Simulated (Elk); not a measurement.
# Eigenvalues along a path: ScAg

```
cell (Å)
  3.4120 0.0000 0.0000
  0.0000 3.4120 0.0000
  0.0000 0.0000 3.4120
atom  nuclear charge  fractional position
  1  21.00  0.5000 0.5000 0.5000
  2  47.00  0.0000 0.0000 0.0000
```

The cell is entry 1509537 of the Crystallography Open Database, unrelaxed.

All numbers are PBE results (scalar-relativistic) from Elk 11.2.3 (with local patches), with a Γ-centred 9×9×9 k mesh, Fermi–Dirac smearing of 0.054 eV, R·Kmax = 7.5, lmax = 8, sphere radii Sc 2.54, Ag 2.75 bohr, no spin polarisation. Methods: all-electron APW+lo with Dirac cores.

This run: 0.49 electrons a cell added on a uniform background.

Elk's basis wasn't converged run by run.

Path points, in fractions of the reciprocal vectors: Γ (0.000, 0.000, 0.000), X (0.000, 0.500, 0.000), M (0.500, 0.500, 0.000), R (0.500, 0.500, 0.500). The distance column jumps between branches of the path. Levels in eV from the Fermi level; bands 9 to 22, counted from the lowest band of the run. The gap is zero.

```
# k(1/Å) point b9 b10 b11 b12 b13 b14 b15 b16 b17 b18 b19 b20 b21 b22
0.000 Γ -7.31 -6.11 -6.11 -5.09 -5.09 -5.09 0.34 0.34 2.60 2.60 2.60 5.93 5.93 5.93
0.184 - -7.16 -6.08 -6.05 -5.11 -5.11 -5.07 0.30 0.32 2.35 2.35 2.58 5.26 6.37 6.37
0.368 - -6.74 -6.01 -5.85 -5.16 -5.16 -5.05 0.12 0.18 1.83 1.83 2.52 4.09 7.42 7.42
0.552 - -6.21 -5.91 -5.42 -5.24 -5.24 -5.01 -0.61 0.04 1.36 1.36 2.45 3.42 8.79 8.79
0.737 - -5.90 -5.82 -5.29 -5.29 -4.98 -4.55 -1.84 -0.09 1.04 1.04 2.38 3.34 10.34 10.34
0.921 X -5.82 -5.79 -5.31 -5.31 -4.97 -3.65 -2.88 -0.14 0.93 0.93 2.35 3.38 11.52 11.75
1.105 - -5.81 -5.69 -5.46 -5.33 -5.03 -3.38 -2.88 -0.02 0.90 1.05 2.35 3.38 9.76 10.78
1.289 - -5.84 -5.74 -5.39 -5.38 -5.17 -2.85 -2.73 0.29 0.76 1.36 2.30 3.36 8.09 8.94
1.473 - -6.00 -5.89 -5.44 -5.33 -4.99 -2.71 -1.87 0.42 0.63 1.75 2.24 3.29 6.86 7.43
1.657 - -6.17 -5.92 -5.49 -5.46 -4.67 -2.39 -0.97 -0.12 0.77 2.06 2.19 3.16 6.14 6.44
1.842 M -6.23 -5.93 -5.50 -5.50 -4.55 -2.14 -0.46 -0.46 0.67 2.18 2.18 3.10 5.93 6.11
2.059 - -6.15 -5.92 -5.48 -5.45 -4.70 -2.63 -0.66 -0.34 0.82 2.02 2.20 3.20 5.95 6.80
2.276 - -5.99 -5.87 -5.40 -5.30 -5.06 -3.81 -0.54 -0.09 0.80 1.72 2.26 3.57 5.86 8.71
2.493 - -6.05 -5.77 -5.47 -5.29 -5.15 -4.91 -0.10 0.12 0.81 1.58 2.36 4.20 5.76 9.30
2.710 - -6.54 -5.92 -5.81 -5.19 -5.18 -5.08 0.18 0.25 1.38 1.79 2.47 4.97 5.73 7.80
2.927 - -7.10 -6.06 -6.04 -5.12 -5.11 -5.08 0.29 0.31 2.22 2.28 2.57 5.65 5.82 6.51
3.144 Γ -7.31 -6.11 -6.11 -5.09 -5.09 -5.09 0.34 0.34 2.60 2.60 2.60 5.93 5.93 5.93
3.371 - -7.08 -6.04 -6.04 -5.12 -5.12 -5.08 0.31 0.31 2.12 2.43 2.43 5.95 5.95 6.06
3.599 - -6.45 -5.85 -5.85 -5.21 -5.21 -5.08 0.26 0.26 1.38 1.99 1.99 5.94 5.94 6.18
3.827 - -5.78 -5.58 -5.58 -5.36 -5.36 -4.91 0.22 0.22 1.14 1.55 1.55 5.87 5.87 6.13
4.055 - -5.75 -5.55 -5.55 -5.24 -5.24 -3.97 -0.14 -0.14 1.59 1.59 1.64 5.80 5.80 5.83
4.283 - -5.85 -5.69 -5.69 -4.92 -4.92 -2.86 -0.77 -0.77 2.15 2.15 2.77 5.01 5.74 5.74
4.511 - -5.84 -5.78 -5.78 -4.65 -4.65 -1.94 -1.33 -1.33 2.83 2.83 3.82 4.36 5.70 5.70
4.738 R -5.80 -5.80 -5.80 -4.53 -4.53 -1.55 -1.55 -1.55 3.18 3.18 3.24 5.67 5.67 5.67
4.955 - -5.84 -5.78 -5.77 -4.69 -4.59 -1.84 -1.46 -1.30 2.74 2.97 3.77 4.78 4.91 6.20
5.172 - -5.89 -5.72 -5.65 -5.02 -4.79 -2.35 -1.38 -0.71 1.95 2.41 3.73 4.00 5.08 7.33
5.389 - -5.88 -5.61 -5.47 -5.35 -5.12 -2.70 -1.74 -0.05 1.16 2.08 2.68 3.64 6.63 8.23
5.606 - -5.73 -5.59 -5.48 -5.47 -5.25 -2.84 -2.52 0.49 0.49 1.79 2.19 3.45 8.29 8.98
5.824 - -5.74 -5.72 -5.48 -5.36 -5.05 -3.30 -2.88 0.03 0.82 1.17 2.33 3.39 10.03 10.12
6.041 X -5.82 -5.79 -5.31 -5.31 -4.97 -3.65 -2.88 -0.14 0.93 0.93 2.35 3.38 11.52 11.75
7.343 R -5.80 -5.80 -5.80 -4.53 -4.53 -1.55 -1.55 -1.55 3.18 3.18 3.24 5.67 5.67 5.67
7.573 - -5.86 -5.77 -5.77 -4.77 -4.53 -1.70 -1.44 -1.44 2.55 3.16 3.83 4.82 4.82 5.81
7.803 - -6.01 -5.66 -5.66 -5.30 -4.54 -1.94 -1.11 -1.11 1.58 3.14 3.59 3.59 4.95 5.97
8.033 - -6.16 -5.76 -5.55 -5.55 -4.55 -2.09 -0.69 -0.69 0.91 2.60 2.60 3.11 5.71 6.07
8.263 M -6.23 -5.93 -5.50 -5.50 -4.55 -2.14 -0.46 -0.46 0.67 2.18 2.18 3.10 5.93 6.11
```

Timing: the Elk run behind this (2 atoms in its input) took 15 s (wall time) on one thread of Intel Xeon 6975P-C (Granite Rapids). The command was `OMP_NUM_THREADS=1 elk`. The host was shared with other jobs, which can slow a run.
